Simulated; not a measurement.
Space group I4/mmm (No. 139). a = 4.452 Å, b = 4.452 Å, c = 10.307 Å, α = 90.00°, β = 90.00°, γ = 90.00°
```csv
atom,site,symmetry,x,y,z
Sr,2a,4/mmm,0.0000,0.0000,0.0000
Ge,4e,4mm,0.5000,0.5000,0.1302
Pd,4d,-4m2,0.5000,0.0000,0.2500
```

Equation of state of this SrGe2Pd2 structure (not necessarily the ground state), with shape and atoms relaxed at each volume where symmetry leaves them free. It has no gap at any of these volumes. All numbers below come from an electronic-structure code, DFT PBE, scalar-relativistic, plane waves, PAW.

Plane waves to 420 eV, a k mesh through Γ of 12×12×12 on the computed 5-atom cell and Gaussian smearing (0.10 eV); no spin polarisation.

```
V (Å³/atom) E − E(largest V) (meV/atom) P (GPa)
     18.591                        10.39     9.16
     19.204                       -17.48     5.51
     19.817                       -32.57     2.48
     20.429                       -37.12     0.01
     21.042                       -33.12    -2.00
     21.655                       -22.30    -3.58
     22.472                         0.00    -5.09
```

Question: Fit a third-order Birch–Murnaghan equation to E(V).

Answer: V0 = 20.43 Å³/atom, B0 = 73 GPa, B0' = 6.3.

Wall time of the runs with 5 atoms in the input, where recorded: PBE fixed-volume relaxation (6 runs), 2.2 to 2.6 min each; PBE cell relaxation, 2.9 min. They ran on one thread (processor not recorded). The times give a sense of scale, and aren't a controlled comparison. The program was a development build.
